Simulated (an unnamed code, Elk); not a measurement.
**Band structure of Zr**

```yaml
crystal:
  lattice:
    - [-1.79085, 1.79085, 1.79085]
    - [1.79085, -1.79085, 1.79085]
    - [1.79085, 1.79085, -1.79085]
  atoms:
    - { symbol: Zr, position: [0.00000, 0.00000, 0.00000] }
```

Structure from Materials Project entry mp-41 (possibly hypothetical), not relaxed further.

All numbers below come from DFT, PBE, all-electron APW+lo, Dirac cores, scalar-relativistic bands in Elk 11.2.3 with local patches.

The runs use a Γ-centred 13×13×13 k mesh, Fermi–Dirac smearing of 0.0544 eV, R·Kmax = 8 on the mean sphere radius, lmax = 10, no spin polarisation; the unnamed code's LAPW agrees with Elk's plain run of this crystal in finding no gap (where the two part, Elk's levels and gaps are left out).

Points in fractions of the reciprocal vectors of this cell: Γ (0, 0, 0), H (0.5, -0.5, 0.5), N (0, 0, 0.5), P (0.25, 0.25, 0.25). The path joins them by straight lines in the order Γ–H–N–Γ–P–H–P–N; legs that retrace an earlier one aren't tabulated. Energies are in eV from the Fermi level.

Task: Metal or insulator at this level of theory?

Result: No gap opens: metallic or semimetallic.

Task: Tabulate bands 3 to 9, counted from the lowest band of the run, along the path.

Result: 
```tsv
k (1/Å)	point	band 3	band 4	band 5	band 6	band 7	band 8	band 9
0.00	Γ	-25.97	-25.97	-5.40	1.12	1.12	1.12	3.64
0.18		-25.99	-25.99	-5.22	1.09	1.09	1.20	3.35
0.35		-26.03	-26.03	-4.73	1.04	1.04	1.44	2.60
0.53		-26.11	-26.11	-3.98	1.04	1.04	1.64	1.83
0.70		-26.20	-26.20	-3.10	0.64	1.17	1.17	2.36
0.88		-26.31	-26.31	-2.27	-0.29	1.49	1.49	3.01
1.05		-26.42	-26.42	-1.78	-1.09	2.03	2.03	3.72
1.23		-26.52	-26.52	-1.79	-1.74	2.80	2.80	4.46
1.40		-26.59	-26.59	-2.21	-2.13	3.79	3.79	5.11
1.58		-26.64	-26.64	-2.50	-2.47	4.94	4.94	5.59
1.75	H	-26.66	-26.66	-2.60	-2.60	5.77	5.77	5.77
1.93		-26.64	-26.63	-2.49	-2.47	4.78	4.85	5.80
2.11		-26.59	-26.54	-2.21	-2.09	3.33	3.43	5.89
2.29		-26.52	-26.41	-1.92	-1.48	1.98	2.32	6.02
2.46		-26.44	-26.25	-1.92	-0.68	0.85	1.97	6.18
2.64		-26.36	-26.11	-2.29	0.01	0.25	2.45	5.72
2.82		-26.31	-26.02	-2.68	-0.52	1.16	3.24	4.81
2.99	N	-26.29	-25.98	-2.83	-0.70	1.64	3.64	4.32
3.17		-26.27	-25.98	-2.82	-0.63	1.27	3.65	4.24
3.35		-26.23	-25.98	-2.90	-0.42	0.64	3.54	4.05
3.53		-26.17	-25.98	-3.31	-0.10	0.36	3.30	3.67
3.70		-26.10	-25.97	-4.01	0.30	0.57	2.61	3.11
3.88		-26.03	-25.97	-4.72	0.69	0.90	1.80	3.16
4.06		-25.99	-25.97	-5.22	1.00	1.08	1.29	3.46
4.24	Γ	-25.97	-25.97	-5.40	1.12	1.12	1.12	3.64
4.41		-25.98	-25.98	-5.22	1.02	1.02	1.33	3.55
4.59		-26.00	-26.00	-4.71	0.72	0.72	1.94	3.43
4.77		-26.03	-26.03	-3.96	0.27	0.27	2.95	3.46
4.95		-26.08	-26.08	-3.05	-0.20	-0.20	3.65	3.65
5.13		-26.15	-26.15	-2.09	-0.55	-0.55	3.90	3.90
5.31		-26.24	-26.24	-1.20	-0.73	-0.73	4.15	4.15
5.49		-26.33	-26.33	-0.74	-0.74	-0.56	4.34	4.34
5.66		-26.43	-26.43	-0.63	-0.63	-0.42	4.44	4.44
5.75	P	-26.48	-26.48	-0.54	-0.54	-0.54	4.45	4.45
5.84		-26.52	-26.39	-0.75	-0.46	-0.46	4.44	4.44
6.02		-26.60	-26.22	-1.18	-0.33	-0.33	4.32	4.32
6.20		-26.66	-26.11	-1.36	-0.35	-0.35	4.11	4.11
6.38		-26.69	-26.10	-1.09	-0.60	-0.60	3.97	3.97
6.56		-26.70	-26.19	-1.07	-1.07	-0.30	4.03	4.03
6.74		-26.69	-26.34	-1.63	-1.63	0.97	4.34	4.34
6.92		-26.68	-26.50	-2.14	-2.14	2.63	4.84	4.84
7.09		-26.67	-26.62	-2.48	-2.48	4.50	5.42	5.42
7.27	H	-26.66	-26.66	-2.60	-2.60	5.77	5.77	5.77
8.79	P	-26.48	-26.48	-0.54	-0.54	-0.54	4.45	4.45
8.88		-26.47	-26.40	-0.67	-0.62	-0.38	4.43	4.45
9.06		-26.44	-26.25	-1.13	-0.81	0.07	4.26	4.42
9.23		-26.38	-26.13	-1.83	-0.82	0.62	4.01	4.39
9.41		-26.33	-26.03	-2.44	-0.76	1.18	3.78	4.35
9.58		-26.29	-25.99	-2.78	-0.71	1.58	3.66	4.33
9.67	N	-26.29	-25.98	-2.83	-0.70	1.64	3.64	4.32
```

Wall time of the runs: unnamed code, 8.7 s on one thread of Arm Neoverse V1. The hosts were shared, so the times are rough. The unnamed code was a development build.
